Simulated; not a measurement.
**SbAs (R-3m): electronic heat capacity and spin susceptibility from the density of states**

Computed with DFT r2SCAN, scalar-relativistic, plane waves, PAW.

Cutoff 500 eV; k points 12×12×12 on the computed 2-atom cell (Γ-centred); Gaussian smearing, width 0.10 eV; no spin polarisation.

Relaxed cell: R-3m, a = 4.099 Å, b = 4.099 Å, c = 10.076 Å, α = 90.00°, β = 90.00°, γ = 120.00°, 2 atoms in the primitive cell. Whether it is the stable form of this composition wasn't checked.

The density of states at the Fermi level is 0.316 states/eV in the cell of 2 atoms (1 formula unit; both spins, tetrahedra on a 18×18×18 mesh).

Question: What Sommerfeld coefficient and Pauli susceptibility does this give?

Answer: Per formula unit N(E_F) = 0.316 states/eV. γ = (π²/3) k_B² N(E_F) N_A = 2.357 mJ/(mol K²) per state/eV, so γ = 0.7 mJ/(mol K²), a mole of formula units. χ_P = μ_B² N(E_F) N_A = 3.23×10⁻⁵ emu/mol per state/eV gives 1.0×10⁻⁵ emu/mol. This is the bare band result: a measured γ of the same phase is as a rule larger by a factor 1 + λ from phonons and spin fluctuations, the spin part of χ is larger by the Stoner factor, and a measured χ also holds orbital and core terms. N(E_F) at one energy is sensitive to the mesh where the density of states has sharp peaks.

Spin-orbit coupling is left out, which matters for the bands of heavy elements.

Cost: a run of the r2SCAN single point behind this (2 atoms in its input) took 70 s of wall time on one thread of Arm Neoverse V2, with a peak memory of 0.74 GiB. The command was `dft run input.yaml --threads 1 --pin off --max-ram 2560MiB --backend cpu --events-out ev --progress --plain --runs-dir out`. The host was shared, and the program was a development build.
